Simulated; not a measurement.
The system is CuO (Tenorite).

```xyz
4
Lattice="2.3418 -1.7113 0.0000 2.3418 1.7113 0.0000 -0.8500 0.0000 5.0579" Properties=species:S:1:pos:R:3 pbc="T T T"
Cu    0.7459   -0.8557    2.5289
Cu    1.1709    0.8557    0.0000
O     1.7043    0.2793    3.7934
O     2.1293   -0.2793    1.2645
```

```yaml
Program: an electronic-structure code
Task: relaxation of cell and atoms
Functional: RPBE
Potentials_or_basis: built-in PAW
Cutoff: "420 eV (not typed: the program's choice for these potentials)"
k_mesh: 10 × 10 × 5
Occupations: fermi-dirac, width 0.05 eV
Spin: no spin polarisation
```

At the start: volume 10.13 Å³/atom.

**Question.** Where does the relaxation end?

**Answer.** It ends after 22 steps and the volume is 11.61 Å³/atom (+14.6 %); space group P4_2/mmc (No. 131, to 0.05 Å).

Step by step:
```csv
step,energy change (eV),largest force (eV/Å),volume (Å³)
1,0.0000,0.1913,40.54
2,-0.1171,0.2131,42.69
3,-0.1719,0.1135,44.84
4,-0.1829,0.0172,44.76
5,-0.1895,0.0184,45.13
6,-0.1910,0.0036,44.97
7,-0.1910,0.0002,44.99
8,-0.2505,0.0017,44.99
9,-0.2765,0.0062,45.75
10,-0.2837,0.0247,46.26
11,-0.2848,0.0004,46.17
12,-0.2847,0.0001,46.20
13,-0.2996,0.0018,46.20
14,-0.3036,0.0046,46.29
15,-0.3039,0.0016,46.46
16,-0.3041,0.0002,46.42
17,-0.3061,0.0003,46.42
18,-0.3064,0.0001,46.44
19,-0.3064,0.0002,46.44
20,-0.3067,0.0002,46.44
21,-0.3067,0.0002,46.45
22,-0.3067,0.0002,46.45
```

Final structure:
```yaml
crystal:
  lattice:
    - [2.11013, -2.11325, 0.16583]
    - [2.11013, 2.11325, 0.16583]
    - [-0.40776, 0.00000, 5.17584]
  atoms:
    - { symbol: Cu, position: [0.50000, 0.00000, 0.50000] }
    - { symbol: Cu, position: [0.00000, 0.50000, 0.00000] }
    - { symbol: O, position: [0.49994, 0.50006, 0.75000] }
    - { symbol: O, position: [0.50006, 0.49994, 0.25000] }
```

Caveat: the plane-wave basis is chosen anew once the cell has moved, so the energies of steps on either side of that aren't comparable; the pressure holds a Pulay correction of +0.6 GPa for the finite cutoff; the run has no spin polarisation; the PAW data sets come from PBE, with cores solved anew for the run's functional, which leaves a small shift of forces and pressure.

Time and hardware: the RPBE cell relaxation behind this (4 atoms in its input) took 1.8 min on 2 threads of Arm Neoverse V2, with a peak memory of 0.44 GiB. The command was `dft run input.yaml --threads 2 --pin off --max-ram 5632MiB --backend cpu --events-out ev --progress --plain --runs-dir out`. The host was shared with other jobs. The program was a development build.
